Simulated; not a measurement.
**BaO under changes of volume**

One of the cells (20.797 Å³/atom); the others are scaled copies at fixed shape and fractional positions:

```
CELL_PARAMETERS angstrom
0.00000 2.75000 2.75000
2.75000 0.00000 2.75000
2.75000 2.75000 0.00000
ATOMIC_POSITIONS crystal
Ba 0.00000 0.00000 0.00000
O 0.50000 0.50000 0.50000
```

```yaml
Program: an electronic-structure code
Functional: HSE06
Potentials_or_basis: built-in PAW
Cutoff: "420 eV (not typed: the program's choice for these potentials)"
k_mesh: 6 × 6 × 6
Occupations: fermi-dirac, width 0.05 eV
Spin: no spin polarisation
```

```csv
volume (Å³/atom),energy over the lowest point (meV/atom),pressure (GPa),gap on the mesh (eV)
19.549,?,?,?
19.965,17.48,5.0,3.08
20.381,7.06,3.1,3.16
20.797,1.49,1.3,3.24
21.213,0.00,-0.2,3.31
21.629,2.36,-1.6,3.37
22.045,8.11,-2.8,3.43
```

Question: What does the run at 19.549 Å³/atom give?

Answer: Energy over the lowest point 33.15 meV/atom; pressure 7.1 GPa; gap on the mesh 2.99 eV.

Worked out: A Birch-Murnaghan fit of order 3 (a polynomial in V^(-2/3)) to the other rows has its minimum at 21.15 Å³/atom with B0 = V·E''(V) = 75 GPa and B' = 4.6. It gives 33.13 meV/atom at 19.549 Å³/atom, against the run's 33.15, and -dE/dV = 7.1 GPa, against 7.1. A straight line through the other rows of the gap, of slope 3.53 eV per unit of ln V (its deformation potential), extrapolates to 3.01 eV, against the run's 2.99.

Energies are extrapolated to zero smearing.

Caveats: spin-orbit coupling is left out, which moves the levels of the heavy elements; the PAW data sets come from PBE, with cores solved anew for the run's functional, which leaves a small shift of forces and pressure; the thresholds are loose for stress.

A mesh can miss the band edges.

Timing: 7 timed runs behind this (HSE06 single point; inputs of 2 atoms) took 21 to 27 s of wall time each (median 25 s), on one NVIDIA H100 GPU, with 2 threads of AMD EPYC 7R13 (Zen 3). The hosts were shared with other jobs. The program was a development build.
